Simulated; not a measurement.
## TiPd: moving Ti off its site

TiPd, Pm-3m, a = 3.180 Å (as given, not relaxed at this level: -6.9 GPa). The structure is a COD entry; whether it is the stable form wasn't checked. The program: PBEsol, PAW, 420 eV, Γ-centred 16×16×16 mesh on 2 atoms, Gaussian smearing 0.15 eV; no spin polarisation.

```
CELL_PARAMETERS angstrom
3.18000 0.00000 0.00000
0.00000 3.18000 0.00000
0.00000 0.00000 3.18000
ATOMIC_POSITIONS crystal
Ti 0.50000 0.50000 0.50000
Pd 0.00000 0.00000 0.00000
```

Atom 1 (Ti) moves by x along the unit vector (-0.577, -0.577, -0.577), with its periodic images; all else is held. y is the free energy of the cell over the start, F the force along the path summed over the moved atoms. Symmetry makes y even in x.

| x (Å) | y (meV) | F (eV/Å) |
| --- | --- | --- |
| -0.1000 | ? | ? |
| -0.0500 | 3.47 | 0.14 |
| 0.0000 | 0.00 | 0.00 |
| 0.0125 | 0.22 | -0.03 |
| 0.0250 | 0.87 | -0.07 |
| 0.0375 | 1.95 | -0.10 |
| 0.0625 | 5.43 | -0.17 |
| 0.0750 | 7.83 | -0.21 |
| 0.0875 | 10.68 | -0.25 |

**Question.** Fit y = c2 x² + c4 x⁴ to the energies of the other rows, give the force constant, and predict energy and force of the missing row.

**Answer.** Least squares on the rows shown. y = 1385 x² + 1285 x⁴. The force constant is 2 c2 = 2.77 eV/Å², for the cell as given, at -6.9 GPa (for all images moving together, not for a lone atom). With two atoms in a cubic cell this is the optical mode at Γ (in a metal it hangs on mesh and smearing): ω = 521.5 √(2 c2/μ) = 151 cm⁻¹ for μ = 33.02 u. The force −dy/dx at the missing row is 0.28 eV/Å (computed 0.28). At x = -0.1000 the fit asked for gives 13.98 meV. The run gave 13.97 meV, so the fit is 0.01 meV too high, a small miss on the scale of the series.

Time and hardware: 9 of the runs behind this (PBEsol single point; inputs of 2 atoms) needed 7.8 to 24 s of wall time each (median 24 s), on one thread of Arm Neoverse V1. Launch command: `dft run input.yaml --threads 1 --pin off --max-ram 2560MiB --backend cpu --events-out ev --progress --plain --runs-dir out`. The hosts were shared, and the program was a development build.
